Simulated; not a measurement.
# C: a faulty run and its cure

The input below was meant for crystalline C, with LDA, plane waves and PAW.

```yaml
crystal:
  lattice:
    - [1.22804797, -2.12706182, 0.0]
    - [1.22804797, 2.12706182, 0.0]
    - [0.0, 0.0, 7.17326776]
  atoms:
    - { symbol: C, position: [0.0415481142, 0.872067854, 0.7616914972] }
    - { symbol: C, position: [0.5611972282, 0.3666555425, 0.2396040473] }
    - { symbol: C, position: [0.975212007, 0.1077966099, 0.2598391235] }
    - { symbol: C, position: [0.4831163794, 0.6214574256, 0.7394209038] }
basis:
  ecutwfc: 420
kpoints:
  mp_grid: { grid: [12, 12, 4] }
hamiltonian:
  xc: lda
scf:
  occupations: { method: gaussian, width: 0.1 }
output:
  forces: true
  stress: true
  eigenvalues: true
relax:
  adjacent_minimum: "off"
  f_tol: 0.005
  max_steps: 2
  cell: { stress_tol: 0.05 }
```

Command:

```bash
dft run input.yaml --threads 1 --pin off --max-ram 2560MiB --backend cpu --events-out ev --progress --plain --runs-dir out
```

Output, shortened (HF is the Harris–Foulkes energy, dr2 the density residual in eV):

```text
Space group: P1 (ITA 1), of the structure as read, at distance tolerance 3.3e-5 Å
k-points: 292 of 576 (time reversal used)
PAW frozen core: C, regenerated for the run's functional, and the local potential with it (the file was generated under x = pbe(κ = 0.804, μ = 0.2195), c = pbe(β = 0.0667))
Initial density: superposition of atomic densities, corrected by the library's trained network
SCF iter   1: HF=-968.855187 eV  Δρ=9.17e-3  dr2=2.65e-2
SCF iter   2: HF=-968.846699 eV  Δρ=2.17e-3  dr2=1.72e-3
SCF iter   3: HF=-968.846160 eV  Δρ=8.54e-4  dr2=8.57e-4
SCF iter   4: HF=-968.845905 eV  Δρ=3.20e-4  dr2=2.65e-5
   ...
SCF 1 converged in 7 iterations: F = -968.845900 eV  dr2 = 1.56e-8
relax step   1: F+E_penalty+E_count = -968.84589973 eV  Δ(F+E_penalty+E_count) = +0.000e0 eV  max|allowed force component| = 1.357e1 eV/Å  Δτ_max = 0.0000 Å  P = +16.492 GPa  Ω = 37.475 Å³  (7 SCF iters, dr2 threshold 1.00e-7 eV, accepted)
Crystal: 4 atoms, lattice volume = 38.105 Å³
Basis set: ecut = 420 eV, 745 PW (Γ)
Initial density: handed on by an earlier stage of this run
SCF iter   8: HF=-971.076808 eV  Δρ=3.52e-6  dr2=2.88e-9
SCF iter   9: HF=-971.076808 eV  Δρ=1.68e-6  dr2=1.17e-9
SCF iter  10: F=-971.076808 eV  HF=-971.076808 eV  Δρ=1.76e-7  dr2=6.68e-12
SCF 2 converged in 10 iterations: F = -971.076808 eV  dr2 = 6.68e-12
relax step   2: F+E_penalty+E_count = -971.07680843 eV  Δ(F+E_penalty+E_count) = -2.231e0 eV  max|allowed force component| = 5.848e0 eV/Å  Δτ_max = 0.1209 Å  P = -11.941 GPa  Ω = 38.105 Å³  energy of the carried Pulay correction = -3.147e-3 eV  (10 SCF iters, accepted)
Step failed. What follows is not a result of the run: it is the report of the last solve that finished, which converged after 10 SCF iterations.
Free energy (F): -971.076808 eV
E sigma→0 (E₀):  -971.076805 eV
Entropy (-TS):   -0.000006 eV (-0.002 meV/atom)
Fermi energy:    5.906309 eV
--- Forces (eV/Å), atoms counted from 1 ---
  atom   1  C      5.84733972    -1.58826883     0.56581552
  atom   2  C      4.63523017    -0.48249427    -0.69652301
  atom   3  C     -4.63487831     0.48050758     0.69575674
  atom   4  C     -5.84769049     1.59025518    -0.56504834
--- Stress (GPa, compression-positive) ---
       -6.142563     -23.272305      -0.013072
      -23.272305     -30.623905       0.248238
       -0.013072       0.248238      -1.439984
  P = ⅓ Tr σ = -12.7355 GPa (-127.355 kbar)
```

Problem. Why did this happen?

Solution. The fault is a relaxation cut at too few steps. Forces or stress still stood over their tolerances at the last step allowed. The cure is more steps.

The change to the input:

```diff
 relax:
-  max_steps: 2
+  max_steps: 100
```

Result of the mended run: no gap, a largest force of 0.003 eV/Å.

Time of the mended run: 11 min on 1 thread of AMD EPYC (Zen 3) (shared host), peak memory 0.47 GiB.